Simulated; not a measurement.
# Al$_{2}$O$_{3}$: F on an O site

All numbers below come from DFT PBEsol, scalar-relativistic, plane waves, PAW. Settings: 420 eV cutoff, 2×2×2 k-mesh, shifted by half a step, Gaussian smearing of 0.01 eV, collinear spin in charge 0 alone.

Host crystal, relaxed:

```
Al O
1.0
     2.38693    1.37810    4.33829
    -2.38693    1.37810    4.33829
     0.00000   -2.75619    4.33829
Al O
4 6
Direct
  0.14792 0.14792 0.14792
  0.35208 0.35208 0.35208
  0.64792 0.64792 0.64792
  0.85208 0.85208 0.85208
  0.94414 0.55586 0.25000
  0.44414 0.75000 0.05586
  0.55586 0.25000 0.94414
  0.25000 0.94414 0.55586
  0.75000 0.05586 0.44414
  0.05586 0.44414 0.75000
```

Supercell of 40 atoms, rows in host cell vectors: -1 1 1; 1 -1 1; 1 1 -1. Atoms relax at the host's cell, keeping the symmetry that the supercell leaves at the site. The cell is small, so energies carry finite-size errors of tenths of an eV. The host's Kohn–Sham gap is 6.03 eV. Atoms are taken from and returned to the elements' standard states. Charged cells are corrected for image charges with the computed static dielectric tensor (mean 10.4) and aligned with the host's potential at far atoms (alignment terms reach 0.04 eV; the program doubts the alignment in some charges, where it is up to 0.04 eV). No band-filling term is added, and the Fermi level counts from the host's valence band top.

Defect: F on an O site at (0.944, 0.556, 0.250) of the host cell.

Task: What is the formation energy of the neutral defect?

Result: 4.43 eV.

Task: Does the neutral defect carry a moment, and how do its surroundings relax?

Result: It changes the cell's moment by 0.50 μB (a fraction, from partly filled bands). The nearest neighbours before are 2 Al at 1.86 Å, 2 Al at 1.97 Å; after relaxation the atoms near the site are 2 Al at 1.92 Å, 2 Al at 2.18 Å; the largest move is 0.14 Å.

Task: Charges +1, 0, -1 were computed. Which is stable where in the gap?

Result: Among the charges computed the stable one is +1 at the valence band top and stays so across the gap. In charge 0 the extra carrier would gain by moving to a band edge of the host, so it isn't bound in the gap. In charge 0 the cell has partly filled bands: a level of the defect may be part filled, the carrier may sit in the host's bands, or levels may cross between the k points, so transitions that involve it are doubtful. Levels between neighbouring charges: (+1/0) 6.62 eV, (0/-1) 6.27 eV.

Run times: 7 of the runs behind this took 0.42 s to 2.6 min of wall time each (median 4.8 s), on 4 threads of Arm Neoverse N1 (where recorded). Among them: PBEsol single point, 3.5 s; PBEsol relaxation (3 runs), 44 s to 2.6 min each. Launch command of the longest: `dft run input.yaml --threads 4 --pin off --max-ram 10240MiB --backend cpu --events-out ev --progress --plain --runs-dir out`. This isn't a like-for-like benchmark. Some machines were shared with other jobs. The program was a development build.
